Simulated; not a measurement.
## CrB: how the free axis answers a strain

CrB, Cmcm, a = 2.893 Å, b = 7.773 Å, c = 2.894 Å. The structure is a COD entry; whether it is the stable form wasn't checked. The program: PBEsol, PAW, 420 eV, Γ-centred 12×6×12 mesh on 8 atoms, Gaussian smearing 0.10 eV; no spin polarisation. Series: biaxial strain in the a-b plane, c and atoms relaxed; x is the strain in per cent. y is the change of c in per cent of 2.894 Å.

| x (%) | y (%) |
| --- | --- |
| -6.0 | 4.31 |
| -4.0 | 2.56 |
| -2.0 | ? |
| 0.0 | 0.00 |
| 2.0 | -1.11 |
| 4.0 | -2.13 |
| 6.0 | -3.13 |

Q: Fit y = c1 x + c2 x² to the other rows, say what c1 measures, and predict the missing y.

A: Least squares on the rows shown. y = −0.6088 x + 0.01596 x². With no stress along c, c1 = −(C13 + C23)/C33 = -0.609. With a term in x³ added, the coefficient of x becomes -0.5652, 7 % less, which shows how far this figure hangs on the form. At x = -2.0 the fit asked for gives 1.28 %. The run gave 1.18 %, so the fit is 0.10 % too high, within twice the rms miss on the fitted rows (0.08 %).

Spin polarisation was left out, and a magnetic state may lie lower.

Wall-clock times with 8 atoms in the input, where recorded: PBEsol single point, 30 s on one thread of Arm Neoverse V1; PBEsol cell relaxation (6 runs), 2 to 4.4 min each on one thread of Arm Neoverse V2. The times give a sense of scale, and aren't a controlled comparison. The hosts were shared with other jobs. The program was a development build.
